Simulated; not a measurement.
BAsO4: relaxation

The input file (plane waves):

```yaml
crystal:
  lattice:
    - [0.0, 4.532159, 0.0]
    - [4.532159, 0.0, 0.0]
    - [2.266079, 2.266079, -3.457596]
  atoms:
    - { symbol: O, position: [0.40589, 0.29022, 0.73524] }
    - { symbol: O, position: [0.70978, 0.14113, 0.26476] }
    - { symbol: O, position: [0.85887, 0.97454, 0.73524] }
    - { symbol: O, position: [0.02546, 0.59411, 0.26476] }
    - { symbol: As, position: [0.0, 0.0, 0.0] }
    - { symbol: B, position: [0.75, 0.25, 0.5] }
  symmetry: { tolerance: 0.0003 }
kpoints:
  mp_grid: { grid: [5, 5, 5], shift: [0, 0, 0] }
magnetization:
  spin_polarized: false
scf:
  occupations: { method: fermi_dirac, width: 0.0163 }
  lower_state_search: "off"
hamiltonian:
  pseudopotentials: { kind: paw }
  xc: pbe
basis:
  ecutwfc: 420
  fft_grid_basis: typed
relax:
  max_steps: 40
  f_tol: 0.03
output:
  forces: true
  stress: true
  eigenvalues: true
  bader: true
  populations: true
  elf: true
  write_potential: true
  volumetric_format: npy
  dos:
    e_range: [-12, 8]
    de: 0.05
    projected: { site_lists: { As: [As], B: [B], O: [O] } }
checkpoint:
  read: saved_state
```

Launch command:

```bash
dft run input.yaml --threads 2 --pin off --max-ram 2560MiB --backend cpu --events-out ev --progress --plain --runs-dir out
```

Origin of the cell: a database entry, scaled a little.

The saved state is a converged single point of the same cell.

Steps:

```
step  ΔF (meV/atom)  max force component (eV/Å)  SCF iterations  step was
   1            0.0                       0.549               5  accepted
   2           -2.5                       0.241               5  accepted
   3           -3.1                       0.013               5  accepted
   4           -3.1                       0.013               2  accepted
```

Step 1, with forces in eV/Å:

```xyz
6
Lattice="0.000 4.532 0.000 4.532 0.000 0.000 2.266 2.266 -3.458" Properties=species:S:1:pos:R:3:forces:R:3 pbc="T T T" step=1
O     2.981    3.506   -2.542   -0.055    0.549    0.411
O     1.240    3.817   -0.915    0.549    0.055   -0.411
O     6.083    5.559   -2.542    0.055   -0.549    0.411
O     3.293    0.715   -0.915   -0.549   -0.055   -0.411
As    0.000    0.000    0.000    0.000    0.000    0.000
B     2.266    4.532   -1.729    0.000    0.000    0.000
```

Step 2, with forces in eV/Å:

```xyz
6
Lattice="0.000 4.532 0.000 4.532 0.000 0.000 2.266 2.266 -3.458" Properties=species:S:1:pos:R:3:forces:R:3 pbc="T T T" step=2
O     2.979    3.513   -2.539   -0.013    0.241    0.184
O     1.247    3.819   -0.919    0.241    0.013   -0.184
O     6.085    5.552   -2.539    0.013   -0.241    0.184
O     3.285    0.713   -0.919   -0.241   -0.013   -0.184
As    0.000    0.000    0.000    0.000    0.000    0.000
B     2.266    4.532   -1.729    0.000    0.000    0.000
```

Step 4, with forces in eV/Å:

```xyz
6
Lattice="0.000 4.532 0.000 4.532 0.000 0.000 2.266 2.266 -3.458" Properties=species:S:1:pos:R:3:forces:R:3 pbc="T T T" step=4
O     2.978    3.518   -2.536    0.013    0.002    0.005
O     1.252    3.820   -0.921    0.002   -0.013   -0.005
O     6.086    5.546   -2.536   -0.013   -0.002    0.005
O     3.280    0.712   -0.921   -0.002    0.013   -0.005
As    0.000    0.000    0.000    0.000    0.000    0.000
B     2.266    4.532   -1.729    0.000    0.000    0.000
```

| Item | Value |
| --- | --- |
| Free energy lowered by | 3.1 meV/atom |
| Final pressure | 0.59 GPa |
| Relaxation steps listed | 4 |
| Formation energy (elements under the same functional, gases as molecules, uncorrected) | -1.666 eV/atom |
| Gap on the mesh | 4.51 eV |

Caveats: the SCF threshold is looser than advised for a stress; the relaxation held the start's symmetry, so the end may be a saddle point.

The run took 49 s of wall time on 2 CPU thread(s) of a shared host, from a saved density.
